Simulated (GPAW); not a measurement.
The system is SiC (Moissanite 3C).

```
CELL_PARAMETERS angstrom
0.00000 2.17900 2.17900
2.17900 0.00000 2.17900
2.17900 2.17900 0.00000
ATOMIC_POSITIONS crystal
Si 0.00000 0.00000 0.00000
C 0.75000 0.75000 0.75000
```

- Program: GPAW 26.7.0
- Task: relaxation of cell and atoms
- Functional: PBE
- Potentials or basis: GPAW PAW data sets (gpaw-data 1.2.1)
- Cutoff: 800 eV
- Basis: pw
- k mesh: 10 × 10 × 10
- Occupations: fermi-dirac, width 0.05 eV
- Spin: no spin polarisation

At the start: pressure 4.5 GPa; volume 10.35 Å³/atom.

Task: Where does the relaxation end?

Result: Over 3 steps the energy falls by 3.3 meV/atom and the volume is 10.56 Å³/atom (+2.0 %); space group F-43m (No. 216, to 0.05 Å).

The path:
```
step  energy change (eV)  largest force (eV/Å)  pressure (GPa)  volume (Å³)
   1              0.0000                0.0000            4.51        20.69
   2             -0.0033                0.0000            3.09        20.82
   3             -0.0065                0.0000            0.06        21.11
```

Final structure:
```
Si C
1.0
     0.00000    2.19363    2.19363
     2.19363    0.00000    2.19363
     2.19363    2.19363    0.00000
Si C
1 1
Direct
  0.00000 0.00000 0.00000
  0.75000 0.75000 0.75000
```

Caveat: the real-space grid changes only in steps as the cell moves.

The PBE cell relaxation behind this (2 atoms in its input) took 28 s on one thread of Arm Neoverse V2. The host was shared, so the time is rough.
